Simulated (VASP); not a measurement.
# Excitons by G0W0 and the Bethe-Salpeter equation for 6 systems

PBE, G0W0 and BSE, VASP 6.6.1. GW step before the BSE: G0W0. Cutoff, mesh and other numerical settings are chosen for each system.

| System | Space group | k mesh | First bright excitation (eV) | First excitation (eV) | Direct quasiparticle gap on the mesh (eV) | Direct Kohn-Sham gap on the mesh (eV) |
|---|---|---|---|---|---|---|
| C | Fd-3m | 6 × 6 × 6 | 6.73 | 6.73 | 7.27 | 5.57 |
| AlN | P6_3mc | 4 × 4 × 2 | 4.97 | 4.97 | 5.79 | 4.20 |
| HfO₂ | Fm-3m | 6 × 6 × 6 | 5.47 | 4.51 | 4.96 | 3.71 |
| KF | Pm-3m | 6 × 6 × 6 | 8.38 | 8.38 | 9.77 | 6.32 |
| Si | Fd-3m | 5 × 5 × 5 | 3.04 | 3.04 | 3.19 | 2.55 |
| SiC | P6_3mc | 4 × 4 × 2 | 6.02 | 4.53 | 5.05 | 4.05 |

Limits: Bands, mesh and cutoff of the G0W0 step are small, so absolute energies aren't converged; on so coarse a mesh the pull between electron and hole comes out too strong, so excitations lie too far below the gap; the meshes are coarse for spectra: peaks stand apart that denser ones merge, and ε at zero frequency can come out too high, most of all with small gaps; noted for C, Si: the pairs hold 4 valence and 8 conduction bands, and what lies beyond is missing from ε; noted for AlN, SiC: the pairs hold 6 valence and 16 conduction bands, and what lies beyond is missing from ε; ε is a mean over the tensor's diagonal, which can differ by direction outside cubic crystals; noted for HfO₂, KF: the pairs hold 6 valence and 8 conduction bands, and what lies beyond is missing from ε; with meshes this small the screening of crystals with small gaps comes out far too strong, so their corrections aren't converged.

## Input for C (Fd-3m)

INCAR.step1:
```
PREC = Accurate
ENCUT = 420
ISMEAR = 0
SIGMA = 0.02
EDIFF = 1E-8
LASPH = T
KPAR = 4
LWAVE = T
LCHARG = F
```

INCAR.step2:
```
PREC = Accurate
ENCUT = 420
ISMEAR = 0
SIGMA = 0.02
EDIFF = 1E-7
LASPH = T
KPAR = 4
LWAVE = T
LCHARG = F
ALGO = Exact
NELM = 1
LOPTICS = T
ISTART = 1
NBANDS = 104
NEDOS = 2000
```

INCAR.step3:
```
PREC = Accurate
ENCUT = 420
ISMEAR = 0
SIGMA = 0.02
LASPH = T
KPAR = 4
LWAVE = T
LCHARG = F
ALGO = EVGW0
NELMGW = 1
ISTART = 1
NBANDS = 104
ENCUTGW = 160
NOMEGA = 72
NBANDSGW = 20
PRECFOCK = Fast
```

INCAR.step4:
```
PREC = Accurate
ENCUT = 420
ISMEAR = 0
SIGMA = 0.02
LASPH = T
KPAR = 4
LWAVE = F
LCHARG = F
ALGO = BSE
NBANDS = 104
NBANDSO = 4
NBANDSV = 8
IBSE = 2
NBSEEIG = 4
ENCUTGW = 160
PRECFOCK = Normal
ANTIRES = 0
OMEGAMAX = 25
CSHIFT = 0.15
NOMEGA = 1000
ISTART = 1
```

KPOINTS:
```
Automatic mesh
0
Gamma
  6 6 6
  0 0 0
```

POSCAR:
```
C
1.0
    0.0000000000      1.7833700000      1.7833700000
    1.7833700000      0.0000000000      1.7833700000
    1.7833700000      1.7833700000      0.0000000000
C
2
Direct
    0.7500000000      0.7500000000      0.7500000000
    0.5000000000      0.5000000000      0.5000000000
```

Commands (each step's output is kept before the next begins):
```
cat potpaw_PBE.64/C_GW/POTCAR > POTCAR
cp INCAR.step1 INCAR
mpirun -np 4 vasp_std > vasp.out
cp INCAR.step2 INCAR
mpirun -np 4 vasp_std > vasp.out
cp INCAR.step3 INCAR
mpirun -np 4 vasp_std > vasp.out
cp INCAR.step4 INCAR
mpirun -np 4 vasp_std > vasp.out
```

Time and hardware: 6 timed runs behind this (inputs of 2 to 4 atoms) needed 45 s to 11 min of wall time each (median 94 s), on 4 MPI ranks of various AMD EPYC and Intel Xeon processors. The hosts were shared with other jobs, which can slow a run.
